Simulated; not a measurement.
# An extra electron or hole in a frame of liquid Al2O3 from 2500 K (125 atoms)

Does an extra electron or hole in a frame of liquid Al2O3 from 2500 K (125 atoms) stay spread out, or do the atoms trap it?

Main program and level: unnamed code; Kohn-Sham DFT, PBE, PAW (set soft_2), plane waves.

### Step 1. Set-up

The cell holds 125 atoms: 50 Al and 75 O. Cell: a = 11.463 Å, b = 11.463 Å, c = 11.463 Å, α = 90.0°, β = 90.0°, γ = 90.0°. 125 atoms (50 Al, 75 O) placed at random at 2.81 g/cm³, melted at 4500 K for 20 ps at fixed volume with the Morse and Coulomb pair potential with partial charges (Pedone, Malavasi, Menziani, Cormack and Segre, J. Phys. Chem. B 110, 11780 (2006)). Snapshot at the end of a hold of 20 ps at 2500 K and fixed volume. The starting density is a measured one.

What the set-up can't give: The starting topology of bonds comes from the classical model, and needn't be the one that DFT or experiment would give. Only the Γ point is sampled, in a cell whose shortest periodic width is 11 Å. The liquid is relaxed first, so the results are those of a frozen frame at zero temperature.

### Step 2. Single point at the start

The forces at the start show how far the geometry lies from a minimum of this functional.

The input, input.yaml:

```yaml
crystal:
  lattice:
    - [11.4632, 0.0, 0.0]
    - [0.0, 11.4632, 0.0]
    - [0.0, 0.0, 11.4632]
  atoms:
    - { symbol: Al, position: [0.71249, 0.59162, 0.05378] }
    - { symbol: Al, position: [0.31765, 0.64399, 0.29789] }
    - { symbol: Al, position: [0.40215, 0.8185, 0.38441] }
    - { symbol: Al, position: [0.79453, 0.38597, 0.89437] }
    - { symbol: Al, position: [0.16444, 0.61004, 0.04788] }
    - { symbol: Al, position: [0.74606, 0.4037, 0.35529] }
    - { symbol: Al, position: [0.76275, 0.60481, 0.53762] }
    - { symbol: Al, position: [0.81731, 0.01108, 0.26272] }
    - { symbol: Al, position: [0.57066, 0.06665, 0.3977] }
    - { symbol: Al, position: [0.96352, 0.83998, 0.13388] }
    - { symbol: Al, position: [0.65474, 0.85286, 0.51248] }
    - { symbol: Al, position: [0.56976, 0.11432, 0.11484] }
    - { symbol: Al, position: [0.94294, 0.78211, 0.63917] }
    - { symbol: Al, position: [0.39662, 0.01581, 0.81142] }
    - { symbol: Al, position: [0.6905, 0.8461, 0.07992] }
    - { symbol: Al, position: [0.69373, 0.81558, 0.78964] }
    - { symbol: Al, position: [0.80197, 0.27531, 0.13058] }
    - { symbol: Al, position: [0.02414, 0.11694, 0.11418] }
    - { symbol: Al, position: [0.3363, 0.03203, 0.26002] }
    - { symbol: Al, position: [0.49089, 0.43957, 0.38161] }
    - { symbol: Al, position: [0.32934, 0.17417, 0.95803] }
    - { symbol: Al, position: [0.02533, 0.35089, 0.28049] }
    - { symbol: Al, position: [0.06421, 0.62795, 0.26737] }
    - { symbol: Al, position: [0.52542, 0.21255, 0.61017] }
    - { symbol: Al, position: [0.52654, 0.58773, 0.73149] }
    - { symbol: Al, position: [0.90311, 0.6607, 0.92402] }
    - { symbol: Al, position: [0.85176, 0.04411, 0.48549] }
    - { symbol: Al, position: [0.44817, 0.90068, 0.06721] }
    - { symbol: Al, position: [0.04799, 0.36422, 0.06288] }
    - { symbol: Al, position: [0.0441, 0.26669, 0.5592] }
    - { symbol: Al, position: [0.01098, 0.41194, 0.76021] }
    - { symbol: Al, position: [0.13929, 0.60166, 0.74773] }
    [... 87 atom lines left out ...]
    - { symbol: O, position: [0.81457, 0.48924, 0.45594] }
    - { symbol: O, position: [0.31304, 0.61178, 0.98779] }
    - { symbol: O, position: [0.48064, 0.68583, 0.30603] }
    - { symbol: O, position: [0.48284, 0.27391, 0.99082] }
    - { symbol: O, position: [0.26624, 0.74546, 0.40243] }
    - { symbol: O, position: [0.70083, 0.94192, 0.91566] }
kpoints:
  mp_grid: { grid: [1, 1, 1] }
hamiltonian:
  xc: pbe
scf:
  occupations: { method: gaussian, width: 0.05 }
output:
  forces: true
```

Started as:

```sh
dft run input.yaml --threads 4 --pin off --max-ram 8192MiB --backend cpu --events-out ev --progress --plain --runs-dir out
```

Numbers of over 12 decimals in the logs are rounded to 6 here.

Log:

```text
[...]
Pseudopotentials: kind: paw
Pseudopotential: Al, paw, valence charge 3, recommended cutoff 420 eV (normal), Al.paw
Pseudopotential: O, paw, valence charge 6, recommended cutoff 420 eV (normal), O.paw
[... 5 lines on functional and potentials left out ...]
Crystal: 125 atoms, lattice volume = 1506.321 Å³
Basis set: ecut = 420 eV, 29423 PW (Γ), exchange–correlation on 160×160×160 points (8 copies of the dense FFT grid, shifted against one another)
Bands: 425, of which v1, the nominal top of the filled ones, is band 300 counted from 1 (299 counted from 0)
Symmetry: 1 space group operations
Space group: P1 (ITA 1), of the structure as read, at distance tolerance 1.1e-4 Å
k-points: 1
[... 5 lines on functional and potentials left out ...]
Initial density: superposition of atomic densities (neutral atoms: chi_scale 0, normalization atom), corrected by the library's trained network
Initial wavefunctions: pseudopotential atomic-orbital guess
[...]
SCF iter   1: F=—  HF=-69545.880132 eV  |F-HF|=—  |Δ(HF+E_count)|=         —  Δρ=3.26e-3  dr2=1.96e-1  ethr=1.77e-3  ⟨swp⟩=6.0  Hψ=1904  notcnv=0  defer=44
preconditioner: auto → Resta (q_TF=auto, 2.340 Å⁻¹)  ε∞=3.7  [insulator: Δε(μ)=1.383 eV  Ē_g=14.298 eV  σ=0.050 eV  W_gap=1.00  n_scr=340 (ndim 8)  ℏωp=23.4 eV  f_vac=0.049  D(μ)=0.00/eV (n_scr^D=0)  ε∞_Penn≈3.7]
SCF iter   2: F=—  HF=-69545.859805 eV  |F-HF|=—  |Δ(HF+E_count)|=   2.03e-2  Δρ=1.83e-3  dr2=4.58e-2  ethr=3.26e-5  ⟨swp⟩=2.0  Hψ=716  notcnv=0  defer=110
SCF iter   3: F=—  HF=-69545.862038 eV  |F-HF|=—  |Δ(HF+E_count)|=   2.23e-3  Δρ=8.42e-4  dr2=1.63e-2  ethr=7.63e-6  ⟨swp⟩=2.0  Hψ=539  notcnv=0  defer=32
automatic band count: iteration 3 solves 347 bands in place of 425: the levels show a gap, and the empty bands left out lie too high to hold charge; the band table lists the bands solved (type scf.n_extra_bands for more)
SCF iter   4: F=—  HF=-69545.862216 eV  |F-HF|=—  |Δ(HF+E_count)|=   1.79e-4  Δρ=4.13e-4  dr2=2.56e-3  ethr=2.72e-6  ⟨swp⟩=2.0  Hψ=533  notcnv=0  defer=32
SCF iter   5: F=—  HF=-69545.861974 eV  |F-HF|=—  |Δ(HF+E_count)|=   2.42e-4  Δρ=1.72e-4  dr2=4.23e-4  ethr=4.26e-7  ⟨swp⟩=3.0  Hψ=534  notcnv=0  defer=32
[...]
SCF iter   9: F=—  HF=-69545.861772 eV  |F-HF|=—  |Δ(HF+E_count)|=   7.14e-7  Δρ=5.61e-6  dr2=4.62e-7  ethr=3.24e-10  ⟨swp⟩=2.0  Hψ=548  notcnv=0  defer=41
SCF iter  10: F=-69545.861772 eV  HF=-69545.861772 eV  |F-HF|=7.44e-9  |Δ(HF+E_count)|=   1.55e-7  Δρ=2.27e-6  dr2=7.66e-8  ethr=1.67e-11  ⟨swp⟩=3.0  Hψ=1209  notcnv=0
SCF 1 converged in 10 iterations: F = -69545.861772 eV  dr2 = 7.66e-8
[...]
SCF converged after 10 iterations
Free energy (F): -69545.861772 eV
Harris-Foulkes:  -69545.861772 eV  (|F-HF|=7.44e-9)
Internal energy: -69545.861772 eV  (E = F + TS)
E sigma→0 (E₀):  -69545.861772 eV
Fermi energy:    5.958366 eV
--- Per-component energies (eV) ---
[...]
Σ components = -69545.861772   (vs F -69545.861772, Δ=0.00e0)
--- Forces (eV/Å), atoms counted from 1 ---
  atom   1  Al    -1.53653202     1.31092191    -4.47510869
  atom   2  Al     2.79341451    -2.57116162     1.53497601
  atom   3  Al     2.51428051     3.12671804    -1.76115257
  atom   4  Al     0.10489081     2.71759881    -2.36760049
[...]
atom 125  O      0.98188185    -2.16609914    -1.27678334
  max |Σ_I F_I| component: 2.10e-4 eV/Å
```

It took 14 s on 4 threads of Arm Neoverse V2, shared host; peak memory 2 GiB; 52 s of CPU time.

The column dr2 measures how far the density is from self-consistency, as an energy; F and HF (Harris–Foulkes) agree once it is small.

The r.m.s. force at the start is 2.2 eV/Å.

### Step 3. Relaxation

With the cell held, the atoms are moved downhill towards a nearby minimum.

The input, input.yaml:

```yaml
crystal:
  lattice:
    - [11.4632, 0.0, 0.0]
    - [0.0, 11.4632, 0.0]
    - [0.0, 0.0, 11.4632]
  atoms:
    [... the 125 atom lines of step 2 ...]
kpoints:
  mp_grid: { grid: [1, 1, 1] }
hamiltonian:
  xc: pbe
scf:
  occupations: { method: gaussian, width: 0.05 }
output:
  forces: true
relax:
  f_tol: 0.06
  max_steps: 150
```

Log:

```text
[...]
Crystal: 125 atoms, lattice volume = 1506.321 Å³
Basis set: ecut = 420 eV, 29423 PW (Γ), exchange–correlation on 160×160×160 points (8 copies of the dense FFT grid, shifted against one another)
Bands: 425, of which v1, the nominal top of the filled ones, is band 300 counted from 1 (299 counted from 0)
Symmetry: 1 space group operations
[...]
k-points: 1
[...]
SCF iter   1: F=—  HF=-69545.880132 eV  |F-HF|=—  |Δ(HF+E_count)|=         —  Δρ=3.26e-3  dr2=1.96e-1  ethr=1.77e-3  ⟨swp⟩=6.0  Hψ=1904  notcnv=0  defer=44
[...]
SCF iter   6: F=-69545.861736 eV  HF=-69545.861758 eV  |F-HF|=2.23e-5  |Δ(HF+E_count)|=   7.93e-5  Δρ=7.65e-5  dr2=7.88e-5  ethr=1.50e-8  ⟨swp⟩=2.0  Hψ=1268  notcnv=0
SCF 1 converged in 6 iterations: F = -69545.861736 eV  dr2 = 7.88e-5
[...]
relax step   1: F+E_penalty+E_count = -69545.86173587 eV  Δ(F+E_penalty+E_count) = +0.000e0 eV  max|allowed force component| = 8.650e0 eV/Å  Δτ_max = 0.0000 Å  (6 SCF iters, dr2 threshold 9.00e-5 eV, accepted)
[...]
relax step   2: F+E_penalty+E_count = -69566.56081302 eV  Δ(F+E_penalty+E_count) = -2.070e1 eV  max|allowed force component| = 4.766e0 eV/Å  Δτ_max = 0.1948 Å  (8 SCF iters, dr2 threshold 1.00e-4 eV, accepted)
[...]
relax step   3: F+E_penalty+E_count = -69579.66047172 eV  Δ(F+E_penalty+E_count) = -1.310e1 eV  max|allowed force component| = 2.020e0 eV/Å  Δτ_max = 0.1928 Å  (8 SCF iters, dr2 threshold 1.00e-4 eV, accepted)
relax step   4: F+E_penalty+E_count = -69585.80083356 eV  Δ(F+E_penalty+E_count) = -6.140e0 eV  max|allowed force component| = 1.183e0 eV/Å  Δτ_max = 0.1950 Å  (8 SCF iters, dr2 threshold 1.00e-4 eV, accepted)
relax step   5: F+E_penalty+E_count = -69588.25339683 eV  Δ(F+E_penalty+E_count) = -2.453e0 eV  max|allowed force component| = 7.617e-1 eV/Å  Δτ_max = 0.1950 Å  (7 SCF iters, dr2 threshold 1.00e-4 eV, accepted)
relax step   6: F+E_penalty+E_count = -69589.63151115 eV  Δ(F+E_penalty+E_count) = -1.378e0 eV  max|allowed force component| = 6.753e-1 eV/Å  Δτ_max = 0.1955 Å  (7 SCF iters, dr2 threshold 1.00e-4 eV, accepted)
relax step   7: F+E_penalty+E_count = -69590.65514372 eV  Δ(F+E_penalty+E_count) = -1.024e0 eV  max|allowed force component| = 5.840e-1 eV/Å  Δτ_max = 0.2000 Å  (6 SCF iters, dr2 threshold 1.00e-4 eV, accepted)
relax step   8: F+E_penalty+E_count = -69591.43693376 eV  Δ(F+E_penalty+E_count) = -7.818e-1 eV  max|allowed force component| = 6.845e-1 eV/Å  Δτ_max = 0.1956 Å  (7 SCF iters, dr2 threshold 1.00e-4 eV, accepted)
relax step   9: F+E_penalty+E_count = -69591.92262055 eV  Δ(F+E_penalty+E_count) = -4.857e-1 eV  max|allowed force component| = 5.168e-1 eV/Å  Δτ_max = 0.1938 Å  (6 SCF iters, dr2 threshold 1.00e-4 eV, accepted)
relax step  10: F+E_penalty+E_count = -69592.44100896 eV  Δ(F+E_penalty+E_count) = -5.184e-1 eV  max|allowed force component| = 6.532e-1 eV/Å  Δτ_max = 0.2000 Å  (6 SCF iters, dr2 threshold 1.00e-4 eV, accepted)
relax step  11: F+E_penalty+E_count = -69592.97407467 eV  Δ(F+E_penalty+E_count) = -5.331e-1 eV  max|allowed force component| = 6.008e-1 eV/Å  Δτ_max = 0.1936 Å  (6 SCF iters, dr2 threshold 1.00e-4 eV, accepted)
relax step  12: F+E_penalty+E_count = -69593.49346237 eV  Δ(F+E_penalty+E_count) = -5.194e-1 eV  max|allowed force component| = 5.760e-1 eV/Å  Δτ_max = 0.2000 Å  (6 SCF iters, dr2 threshold 1.00e-4 eV, accepted)
relax step  13: F+E_penalty+E_count = -69593.86428692 eV  Δ(F+E_penalty+E_count) = -3.708e-1 eV  max|allowed force component| = 4.224e-1 eV/Å  Δτ_max = 0.2000 Å  (6 SCF iters, dr2 threshold 1.00e-4 eV, accepted)
relax step  14: F+E_penalty+E_count = -69594.22108858 eV  Δ(F+E_penalty+E_count) = -3.568e-1 eV  max|allowed force component| = 7.272e-1 eV/Å  Δτ_max = 0.1947 Å  (6 SCF iters, dr2 threshold 9.60e-5 eV, accepted)
relax step  15: F+E_penalty+E_count = -69594.41179718 eV  Δ(F+E_penalty+E_count) = -1.907e-1 eV  max|allowed force component| = 1.495e0 eV/Å  Δτ_max = 0.1964 Å  (6 SCF iters, dr2 threshold 1.00e-4 eV, accepted)
relax step  16: F+E_penalty+E_count = -69594.83830237 eV  Δ(F+E_penalty+E_count) = -4.265e-1 eV  max|allowed force component| = 2.634e-1 eV/Å  Δτ_max = 0.2000 Å  (7 SCF iters, dr2 threshold 1.00e-4 eV, accepted)
relax step  17: F+E_penalty+E_count = -69595.13453286 eV  Δ(F+E_penalty+E_count) = -2.962e-1 eV  max|allowed force component| = 4.759e-1 eV/Å  Δτ_max = 0.2000 Å  (9 SCF iters, dr2 threshold 4.34e-6 eV, accepted)
relax step  18: F+E_penalty+E_count = -69595.26308919 eV  Δ(F+E_penalty+E_count) = -1.286e-1 eV  max|allowed force component| = 7.063e-1 eV/Å  Δτ_max = 0.1923 Å  (7 SCF iters, dr2 threshold 1.42e-5 eV, accepted)
relax step  19: F+E_penalty+E_count = -69595.58281447 eV  Δ(F+E_penalty+E_count) = -3.197e-1 eV  max|allowed force component| = 2.692e-1 eV/Å  Δτ_max = 0.2000 Å  (6 SCF iters, dr2 threshold 1.00e-4 eV, accepted)
relax step  20: F+E_penalty+E_count = -69595.74891534 eV  Δ(F+E_penalty+E_count) = -1.661e-1 eV  max|allowed force component| = 9.454e-2 eV/Å  Δτ_max = 0.2000 Å  (7 SCF iters, dr2 threshold 1.05e-5 eV, accepted)
relax step  21: F+E_penalty+E_count = -69595.78344123 eV  Δ(F+E_penalty+E_count) = -3.453e-2 eV  max|allowed force component| = 7.673e-2 eV/Å  Δτ_max = 0.2000 Å  (9 SCF iters, accepted)
relax step  22: F+E_penalty+E_count = -69595.81121264 eV  Δ(F+E_penalty+E_count) = -2.777e-2 eV  max|allowed force component| = 7.780e-2 eV/Å  Δτ_max = 0.2000 Å  (9 SCF iters, accepted)
relax step  23: F+E_penalty+E_count = -69595.81319994 eV  Δ(F+E_penalty+E_count) = -1.987e-3 eV  max|allowed force component| = 2.450e-1 eV/Å  Δτ_max = 0.1958 Å  (7 SCF iters, dr2 threshold 3.99e-6 eV, accepted)
relax step  24: F+E_penalty+E_count = -69595.73204464 eV  Δ(F+E_penalty+E_count) = +8.116e-2 eV  max|allowed force component| = 4.838e-1 eV/Å  Δτ_max = 0.1953 Å  (6 SCF iters, dr2 threshold 6.00e-5 eV, rejected (line search))
[...]
relax step  25: F+E_penalty+E_count = -69595.83473291 eV  Δ(F+E_penalty+E_count) = -2.153e-2 eV  max|allowed force component| = 2.181e-2 eV/Å  Δτ_max = 0.0539 Å  (9 SCF iters, accepted)
SCF converged after 9 iterations
Free energy (F): -69595.834733 eV
[...]
Internal energy: -69595.834733 eV  (E = F + TS)
E sigma→0 (E₀):  -69595.834733 eV
Fermi energy:    6.214077 eV
[...]
--- Forces (eV/Å), atoms counted from 1 ---
  atom   1  Al     0.00512391     0.00813611    -0.00463777
  atom   2  Al     0.00190255     0.00078921     0.00257344
  atom   3  Al     0.00019453     0.00127064     0.00044162
  atom   4  Al     0.01028725    -0.00631242     0.00506802
  atom   5  Al    -0.00812832     0.00676931     0.02180850
  atom   6  Al     0.00066786     0.00209887    -0.00138737
  atom   7  Al     0.00381866    -0.00248546    -0.00867377
  atom   8  Al     0.00253417     0.00427907     0.00064798
  atom   9  Al    -0.00153173     0.01168640    -0.00514958
  atom  10  Al     0.00270042     0.00365649     0.00692725
  atom  11  Al    -0.00128613     0.00364305    -0.00917894
  atom  12  Al     0.00268632    -0.00142742     0.01499019
  atom  13  Al    -0.01008671     0.00609770    -0.00035290
  atom  14  Al     0.00022717    -0.00030040    -0.00527705
[...]
atom 124  O     -0.00613332     0.00378510     0.00462234
  atom 125  O      0.00498478    -0.00083566    -0.00111839
  max |Σ_I F_I| component: 1.83e-4 eV/Å
--- Relaxed structure (25 steps of the walk, 24 accepted, 0 SCFs on fresh bases) ---
  F+E_penalty+E_count = -69595.83473291 eV   max|allowed force component| = 2.181e-2 eV/Å
  atoms:
    - { symbol: Al, position: [0.671205, 0.602408, 0.013515] }
    - { symbol: Al, position: [0.322070, 0.630905, 0.323442] }
    - { symbol: Al, position: [0.392225, 0.846449, 0.367542] }
    - { symbol: Al, position: [0.785839, 0.380633, 0.906351] }
[...]
- { symbol: O, position: [0.706502, 0.915688, 0.937861] }
```

The job ended after 4.4 min (4 threads; peak memory 2 GiB).

The relaxation converged after 25 steps, 50.0 eV below its start, with a largest force component of 0.022 eV/Å.

[end of part 1 of 4]

[Logs are printed without paths, hosts, clocks, repeated set-up lines and the standing remarks that a program may print on its own settings, such as how far it seeks lower states.]

[Hosts, paths, dates, database ids (printed as entryN), source tags and the programs' standing remarks are cut or masked in the printed files.]
